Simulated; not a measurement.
HfN: energy less reference as wave cutoff varies

All results are calculated. One setting of a density functional single point varied, free energy counted from the run at the reference value, pressure positive in compression; periodic cell, basis, potentials, k mesh and filling as listed.

Structure of every row (space group F-43m, No. 216):
```
HfN
1.0
      3.4716     0.0000     0.0000
      1.7358     3.0065     0.0000
      1.7358     1.0022     2.8346
Hf N
1 1
Direct
  0.00000 0.00000 0.00000
  0.75000 0.75000 0.75000
```

Settings of every row: functional PBE; dispersion none; potentials PAW; k mesh 9x9x9; k shift 0x0x0; occupations fermi dirac; smearing width 0.1 eV; spin none; SCF threshold exponent -8; varied setting wave cutoff; reference wave cutoff 450 eV.

Limits: coarse k mesh, up to 40 meV an atom off; cutoff under the advised one; odd electron count without spin; stress loosely converged; no spin-orbit coupling, which can matter with elements this heavy; the cell comes from a prototype or a list of computed structures and needn't be the stable phase.

```csv
row,wave cutoff (eV),energy less reference (meV/atom)
1,250,964.84
2,300,178.89
3,350,?
4,400,5.92
5,450,0
```

Question: what energy less reference should row 3 give?

Worked fit of energy less reference. Measure energy less reference from the row at the highest cutoff, 0.00 meV/atom, and take the logarithm of what remains: 250 → 6.87, 300 → 5.19, 400 → 1.78. A straight line through these is ln|rest| = 15.371 − 0.03398 × cutoff, so the rest falls by a factor of e every 29.4 eV; from 3 rows that is a rough guide, not a law, and the row at the highest cutoff isn't the limit itself. At 350 eV the line gives ln|rest| = 3.478, a rest of 32.39 meV/atom, and so 0.00 + 32.39 = 32.39 meV/atom.

The calculation gave 33.8 meV/atom. The fit lies 1.41 meV/atom (4.2 % of the value, 0.15 % of the column's range) below it; its largest miss of a shown row is 3.90 meV/atom.

Time and hardware: 5 timed runs behind this (inputs of 2 atoms) took 1.1 to 1.9 s of wall time each (median 1.4 s), on one thread (processor not recorded). The program was a development build.
